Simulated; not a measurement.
## How much do the gradients of CaH12Cl2O6 depend on the method?

Cell: a computed structure from the Materials Project (it need not be an observed phase), atoms as given.

```cif
data_CaH12Cl2O6
_symmetry_space_group_name_H-M 'P321'
_symmetry_Int_Tables_number 150
_cell_length_a 7.8841
_cell_length_b 7.8841
_cell_length_c 4.0303
_cell_angle_alpha 90.000
_cell_angle_beta 90.000
_cell_angle_gamma 120.000
loop_
_atom_site_label
_atom_site_type_symbol
_atom_site_symmetry_multiplicity
_atom_site_Wyckoff_symbol
_atom_site_fract_x
_atom_site_fract_y
_atom_site_fract_z
Ca Ca 1 a 0.0000 0.0000 0.0000
H2 H 6 g 0.1138 0.7657 0.5194
H8 H 6 g 0.1001 0.4361 0.0996
Cl Cl 2 d 0.6667 0.3333 0.6006
O16 O 3 f 0.2147 0.2147 0.5000
O19 O 3 e 0.6885 0.6885 0.0000
```

One atom of each set is listed.

First run. All values are calculated (DFT, PBE, plane waves and PAW, scalar-relativistic, 420 eV cutoff, Γ-centred 3×3×5 k-points, Fermi–Dirac smearing 0.02 eV), not measured.

```json
{"site": "Ca", "V_zz (10²¹ V/m²)": "0.51", "η": "0.00"}
{"site": "H2", "V_zz (10²¹ V/m²)": "3.51", "η": "0.11"}
{"site": "H8", "V_zz (10²¹ V/m²)": "3.49", "η": "0.14"}
{"site": "Cl", "V_zz (10²¹ V/m²)": "-3.07", "η": "0.00"}
{"site": "O16", "V_zz (10²¹ V/m²)": "-13.31", "η": "0.80"}
{"site": "O19", "V_zz (10²¹ V/m²)": "-14.86", "η": "0.71"}
```

Second run. The same atoms and settings, except that the functional is r2SCAN and the cutoff is 500 eV.

**Question.** Given the first result, estimate the second.

**Answer.** 

```json
{"site": "Ca", "V_zz": "0.54", "η": "0.00", "change of V_zz": "+0.03"}
{"site": "H2", "V_zz": "3.43", "η": "0.11", "change of V_zz": "-0.08"}
{"site": "H8", "V_zz": "3.40", "η": "0.15", "change of V_zz": "-0.09"}
{"site": "Cl", "V_zz": "-2.65", "η": "0.00", "change of V_zz": "+0.42"}
{"site": "O16", "V_zz": "-13.67", "η": "0.79", "change of V_zz": "-0.36"}
{"site": "O19", "V_zz": "-15.20", "η": "0.71", "change of V_zz": "-0.34"}
```

The largest change of V_zz is on Cl, from -3.07 to -2.65. In per cent, |V_zz| changes by +7 on Ca, -3 to -2 on H, -14 on Cl, +2 to +3 on O (all sites that start above 0.5).

The lattice is static: at room temperature water may turn and average the couplings of its hydrogen.
For the second run: The largest force is 0.6 eV/Å, so the atoms aren't at the calculated equilibrium and relaxing them would move these values.

Run times: of two timed runs behind this (inputs of 21 atoms), the shorter took 19 s of wall time and the longer 42 s, on one thread of Intel Xeon Platinum 8259CL (Skylake/Cascade Lake). Launch command: `dft run input.yaml --threads 1 --pin off --max-ram 2560MiB --backend cpu --events-out ev --progress --plain --runs-dir out`. The hosts were shared with other jobs. The program was a development build.
